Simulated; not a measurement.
**Calculated ⁷¹Ga NMR of the central transition for RbGaBP2HO9**

Cell: a computed structure from the Materials Project (it need not be an observed phase), taken as it stands.

Space group P2_1/c (No. 14); a = 9.3489, b = 8.3675, c = 9.5540 Å, β = 102.95°.

| site | Wyckoff | site symmetry | x | y | z |
| --- | --- | --- | --- | --- | --- |
| Rb | 4e | 1 | 0.3101 | 0.8934 | 0.9397 |
| Ga | 4e | 1 | 0.7037 | 0.8451 | 0.4346 |
| B | 4e | 1 | 0.1661 | 0.5553 | 0.8019 |
| H | 4e | 1 | 0.1049 | 0.5676 | 0.9983 |
| P17 | 4e | 1 | 0.4292 | 0.4376 | 0.7915 |
| P21 | 4e | 1 | 0.0827 | 0.2363 | 0.7775 |
| O25 | 4e | 1 | 0.4193 | 0.3398 | 0.9232 |
| O29 | 4e | 1 | 0.1498 | 0.1278 | 0.6827 |
| O31 | 4e | 1 | 0.3979 | 0.1585 | 0.1525 |
| O33 | 4e | 1 | 0.1908 | 0.9549 | 0.4610 |
| O37 | 4e | 1 | 0.3111 | 0.9248 | 0.2711 |
| O41 | 4e | 1 | 0.9154 | 0.2998 | 0.2499 |
| O45 | 4e | 1 | 0.1498 | 0.2861 | 0.4356 |
| O49 | 4e | 1 | 0.4220 | 0.0145 | 0.6976 |
| O53 | 4e | 1 | 0.0885 | 0.0863 | 0.2319 |

One atom of each set is listed.

Method: Kohn–Sham DFT, r2SCAN, plane waves and PAW, scalar-relativistic, 500 eV cutoff, Γ-centred 3×3×3 k-points, Fermi–Dirac smearing 0.02 eV.

⁷¹Ga has I = 3/2 and Q = 107.0 mb (Pyykkö 2018); at 14.1 T its Larmor frequency is ν₀ = 183.6 MHz. Only the quadrupole interaction is simulated: positions count from each site's isotropic chemical shift, and J coupling is left out, as are shift anisotropy and dipolar coupling, which fast spinning averages.

Question: Simulate the second-order pattern (fast magic-angle spinning, Gaussian broadening 0.6 kHz) of site Ga (6 O at 1.92–2.08 Å).

Answer: The calculation gives C_Q = -6.56 MHz and η = 0.43, so ν_Q = 3.28 MHz and the centre of gravity lies at -33.9 ppm (-6.22 kHz).

(offset (kHz), height): (-15.83, 0), (-15.31, 2), (-14.79, 7), (-14.28, 9), (-13.76, 9), (-13.24, 9), (-12.72, 10), (-12.21, 10), (-11.69, 17), (-11.17, 31), (-10.66, 36), (-10.14, 40), (-9.62, 45), (-9.10, 54), (-8.59, 85), (-8.07, 100), (-7.55, 79), (-7.04, 72), (-6.52, 69), (-6.00, 70), (-5.48, 73), (-4.97, 82), (-4.45, 100), (-3.93, 92), (-3.42, 73), (-2.90, 63), (-2.38, 57), (-1.86, 53), (-1.35, 48), (-0.83, 32), (-0.31, 5), (0.20, 0)

The largest force is 0.3 eV/Å, so the atoms aren't at the calculated equilibrium and relaxing them would move these values.

The run took 10 min of wall time (10 min of CPU time) and 2.8 GiB at its peak, on 1 thread of Arm Neoverse V1 (aarch64; 8 cores open to the job, memory cap 3.0 GiB, no GPU), a shared host with a load of 0.6 a core.
